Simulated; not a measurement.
## Ac: levels with and without spin–orbit coupling

```yaml
crystal:
  lattice:
    - [0.00000, 2.65550, 2.65550]
    - [2.65550, 0.00000, 2.65550]
    - [2.65550, 2.65550, 0.00000]
  atoms:
    - { symbol: Ac, position: [0.00000, 0.00000, 0.00000] }
```

Conventional cell: a = 5.311 Å, b = 5.311 Å, c = 5.311 Å, α = 90.00°, β = 90.00°, γ = 90.00°. Ac (atom 1) is surrounded by 12 Ac at 3.76 Å.

The geometry is COD entry 9008458, unchecked; take it as a test cell.

Levels of theory: DFT, PBE, all-electron LAPW, scalar-relativistic; DFT, PBE, all-electron LAPW, Dirac equation with spin-orbit coupling.

Sampling and basis: a Γ-centred 11×11×11 k mesh, Fermi–Dirac smearing of 0.05 eV, basis error target 1 meV/atom, no spin polarisation.

Levels between -6 and 2 eV, each run counted from its own valence-band top where it has a gap, else its Fermi level. Scalar levels are listed once for both spins; with the coupling every spinor state is counted. Levels near the edges of the range can cross them.

(1) At Γ (0.000, 0.000, 0.000) the scalar-relativistic levels are -4.27, 1.69 (×3). What are they with spin–orbit coupling?

(2) At L (0.500, 0.500, 0.500) the scalar-relativistic levels are -2.37, 1.39 (×2). What are they with spin–orbit coupling?

(3) At U (0.625, 0.250, 0.625) the scalar-relativistic levels are -1.75, -0.23. What are they with spin–orbit coupling?

Results:

(1) -4.21 (×2), 1.63 (×4), 1.96 (×2).

(2) -2.32 (×2), 1.28 (×2), 1.62 (×2).

(3) -1.70 (×2), -0.26 (×2).

Time and hardware: of two timed runs behind this, the shorter took 7.9 s of wall time and the longer 53 s, on one thread (processor not recorded). The program was a development build.
